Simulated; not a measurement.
InP and its substituted relatives

The calculation used DFT PBEsol, scalar-relativistic, plane waves, PAW. (420 eV cutoff, 12×12×6 k-mesh, Gaussian smearing of 0.02 eV, no spin polarisation)

Reference structure (relaxed):

```cif
data_structure
_symmetry_space_group_name_H-M 'P 1'
_symmetry_Int_Tables_number 1
_cell_length_a 4.1487
_cell_length_b 4.1487
_cell_length_c 6.8110
_cell_angle_alpha 90.000
_cell_angle_beta 90.000
_cell_angle_gamma 120.000
_cell_volume 101.52
loop_
_atom_site_label
_atom_site_type_symbol
_atom_site_fract_x
_atom_site_fract_y
_atom_site_fract_z
_atom_site_occupancy
In1 In 0.66667 0.33333 0.50022 1
In2 In 0.33333 0.66667 0.00022 1
P1 P 0.66667 0.33333 0.87478 1
P2 P 0.33333 0.66667 0.37478 1
```

Each substitution replaces an element on all its sites; cell and atoms are then relaxed within the symmetry of the start. The crystals needn't be the stable forms of their compositions. Lengths are those of the primitive cell. Mesh and smearing follow each crystal's size and gap, and all runs are without spin polarisation. Gaps are Kohn–Sham gaps over the whole zone.

Energies of formation count from the elements' standard states in the same functional (gases as molecules, bromine and mercury as crystals, carbon as graphite, phosphorus as black phosphorus), at zero temperature and without zero-point motion.

```csv
formula,V (Å³/atom),a (Å),b (Å),c (Å),gap (eV),space group,ΔH_f (eV/atom)
InP,25.38,4.149,4.149,6.811,0.63,P6_3mc (186),-0.207
```

(1) Predict the relaxed crystal after P→As.

(2) Predict the relaxed crystal after In→Al, P→N.

(3) What does In→B do to the volume, the gap and the stability?

## Answers

(1) InAs: the volume per atom rises by 2.80 Å³ to 28.18 Å³ (+11.0 %), it is a metal, the formation energy is -0.192 eV/atom against -0.207 before, space group P6_3mc (186).

(2) AlN: the volume per atom falls by 14.92 Å³ to 10.46 Å³ (-58.8 %), the gap is 4.09 eV (direct), the formation energy is -1.468 eV/atom against -0.207 before, space group P6_3mc (186).

(3) BP: the volume per atom falls by 13.83 Å³ to 11.55 Å³ (-54.5 %), the gap is 0.83 eV (indirect), the formation energy is -0.433 eV/atom against -0.207 before, space group P6_3mc (186).

Run times: 13 of the runs behind this took 0.42 to 89 s of wall time each (median 6.8 s), on 1 to 8 threads of AMD EPYC 7R43 (Zen 3) or Intel Xeon Platinum 8259CL (Skylake/Cascade Lake), where recorded. Launch command of the longest: `dft run input.yaml --threads 1 --pin off --max-ram 2560MiB --backend cpu --events-out ev --progress --plain --runs-dir out`. Some hosts were shared with other jobs. The program was a development build.
